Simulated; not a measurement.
Structure: B6P (R-3m) from a database structure, at its r2SCAN minimum. Space group R-3m (No. 166), trigonal; conventional cell a = 5.980 Å, c = 11.830 Å, 8.72 Å³ an atom. B has 5 B at 1.75–1.80 Å and 1 P at 1.91 Å; B has 6 B at 1.74–1.88 Å; P has 3 B at 1.91 Å and 1 P at 2.24 Å.

```cif
data_structure
_symmetry_space_group_name_H-M 'P 1'
_symmetry_Int_Tables_number 1
_cell_length_a 5.2410
_cell_length_b 5.2410
_cell_length_c 5.2410
_cell_angle_alpha 69.565
_cell_angle_beta 69.565
_cell_angle_gamma 69.565
_cell_volume 122.10
loop_
_atom_site_label
_atom_site_type_symbol
_atom_site_fract_x
_atom_site_fract_y
_atom_site_fract_z
_atom_site_occupancy
B1 B 0.18390 0.71750 0.18390 1
B2 B 0.18390 0.18390 0.71750 1
B3 B 0.71750 0.18390 0.18390 1
B4 B 0.28250 0.81610 0.81610 1
B5 B 0.81610 0.28250 0.81610 1
B6 B 0.81610 0.81610 0.28250 1
B7 B 0.01278 0.32656 0.01278 1
B8 B 0.01278 0.01278 0.32656 1
B9 B 0.32656 0.01278 0.01278 1
B10 B 0.67344 0.98722 0.98722 1
B11 B 0.98722 0.67344 0.98722 1
B12 B 0.98722 0.98722 0.67344 1
P1 P 0.40516 0.40516 0.40516 1
P2 P 0.59484 0.59484 0.59484 1
```

4 runs of the program on this cell differ in the functional (and in the settings that go with it). Levels are in eV from each run's valence top; v1 is the last filled band, c1 the first empty one.

Run A, mean stress -1.7 GPa (compression positive):
```
point     v5     v3     v1    c1    c2    c3
    Γ  -1.66  -0.62  -0.28  5.94  6.02  6.02
    T  -1.38  -0.91   0.00  4.56  5.27  5.40
   H₂  -2.22  -1.61  -0.80  5.09  5.41  6.18
    L  -2.21  -1.62  -0.29  3.91  5.40  5.78
   S₀  -2.31  -1.84  -0.59  4.79  5.34  5.99
    F  -2.38  -1.68  -0.61  4.76  6.00  6.12
```

Run B, mean stress 0.0 GPa (compression positive):
```
point     v5     v3     v1    c1    c2    c3
    Γ  -1.50  -0.46  -0.07  4.68  4.75  4.75
    T  -1.20  -0.83   0.00  3.24  3.98  4.08
   H₂  -2.04  -1.46  -0.75  3.84  4.05  4.87
    L  -1.99  -1.41  -0.07  2.67  4.13  4.53
   S₀  -2.10  -1.72  -0.39  3.56  4.00  4.69
    F  -2.21  -1.50  -0.41  3.56  4.62  4.83
```

Run C, mean stress -1.6 GPa (compression positive):
```
point     v5     v3     v1    c1    c2    c3
    Γ  -1.63  -0.60  -0.26  5.22  5.31  5.31
    T  -1.35  -0.90   0.00  3.86  4.56  4.69
   H₂  -2.19  -1.58  -0.79  4.39  4.69  5.46
    L  -2.17  -1.59  -0.26  3.22  4.69  5.07
   S₀  -2.27  -1.82  -0.57  4.09  4.62  5.28
    F  -2.34  -1.66  -0.58  4.05  5.27  5.41
```

Run D, mean stress +1.4 GPa (compression positive):
```
point     v5     v3     v1    c1    c2    c3
    Γ  -1.42  -0.43  -0.02  4.39  4.48  4.48
    T  -1.12  -0.80  -0.02  3.01  3.72  3.84
   H₂  -1.92  -1.34  -0.72  3.60  3.79  4.59
    L  -1.86  -1.32  -0.03  2.49  3.88  4.26
   S₀  -1.94  -1.61  -0.34  3.34  3.75  4.41
    F  -2.11  -1.40  -0.35  3.33  4.32  4.56
```

Q: Match the runs to PBE, r2SCAN, HSE06, PBE0.

A: A is PBE0, B is r2SCAN, C is HSE06, D is PBE. In order of the gap: PBE 2.49, r2SCAN 2.67, HSE06 3.22, PBE0 3.91 eV. The stress vanishes for r2SCAN, which relaxed the cell.

Calculated for a static, non-magnetic cell.

The stress of a hybrid is loosely converged in these runs.

The meshes of the hybrids are coarse, so their gaps aren't converged to the digits shown.

Wall-clock times with 14 atoms in the input: PBE band structure, 19 s; r2SCAN single point, 20 s; r2SCAN relaxation, 25 s; PBE relaxation, 41 s; PBE0 single point, 44 s; HSE06 single point, 70 s. They ran on one NVIDIA H100 GPU, with 2 threads of AMD EPYC 7R13 (Zen 3). The times give a sense of scale, and aren't a controlled comparison. The hosts were shared with other jobs. The program was a development build.
